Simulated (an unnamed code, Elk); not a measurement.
## ThPb$_{3}$: Kohn–Sham core eigenvalues

```
CELL_PARAMETERS angstrom
4.85500 0.00000 0.00000
0.00000 4.85500 0.00000
0.00000 0.00000 4.85500
ATOMIC_POSITIONS crystal
Th 0.00000 0.00000 0.00000
Pb 0.00000 0.50000 0.50000
Pb 0.50000 0.00000 0.50000
Pb 0.50000 0.50000 0.00000
```

Atom numbers follow the list: Th1, Pb2, Pb3, Pb4.

The cell is COD entry 2310897, as deposited and not checked against the literature; nothing was relaxed.

Computed with Elk 11.2.3 with local patches, DFT, PBE, all-electron APW+lo, Dirac cores, scalar-relativistic bands.

Sampling and basis: a Γ-centred 6×6×6 k mesh, Fermi–Dirac smearing of 0.0544 eV, R·Kmax = 8 on the mean sphere radius, lmax = 10, no spin polarisation; local orbitals for empty d or f shells were added to the species files; the unnamed code's LAPW agrees with Elk's plain run of this crystal in finding no gap (where the two part, Elk's levels and gaps are left out).

Levels are Kohn–Sham eigenvalues in eV below the Fermi level. Cores are solved by the Dirac equation on point nuclei, without Breit or QED terms; the bands are scalar-relativistic. These are initial-state values: measured binding energies are usually larger (except deep s levels of the heaviest atoms), while splittings and shifts carry over better.

Pb2 (sphere radius 2.80 bohr, 80.51 e inside): 1s 87977.5, 2s 15718.1, 2p1/2 15092.2, 2p3/2 12902.2, 3s 3769.3, 3p1/2 3487.4, 3p3/2 2998.7, 3d3/2 2536.2, 3d5/2 2432.3, 4s 849.95, 4p1/2 727.98, 4p3/2 608.37, 4d3/2 409.99, 4d5/2 387.67, 4f5/2 130.89, 4f7/2 125.86, 5s 139.35, 5p1/2 97.78, 5p3/2 75.44

(1) List the core levels of Th1.

(2) What are the spin–orbit splittings of the core shells of Pb2?

Answers

(1) 1s 109812.7, 2s 20335.5, 2p1/2 19589.8, 2p3/2 16154.8, 3s 5091.0, 3p1/2 4753.5, 3p3/2 3966.6, 3d3/2 3429.8, 3d5/2 3268.5, 4s 1275.34, 4p1/2 1124.50, 4p3/2 921.72, 4d3/2 680.80, 4d5/2 643.32, 4f5/2 327.34, 4f7/2 317.78, 5s 276.01, 5p1/2 218.68, 5p3/2 172.25.

(2) 2p 2190.0 eV, 3p 488.7 eV, 3d 103.9 eV, 4p 119.6 eV, 4d 22.3 eV, 4f 5.0 eV, 5p 22.3 eV.

Wall times with 4 atoms in the input: unnamed code, 1.8 min on one thread (processor not recorded). The times give a sense of scale. Some hosts were shared, so the times are rough. The unnamed code was a development build.
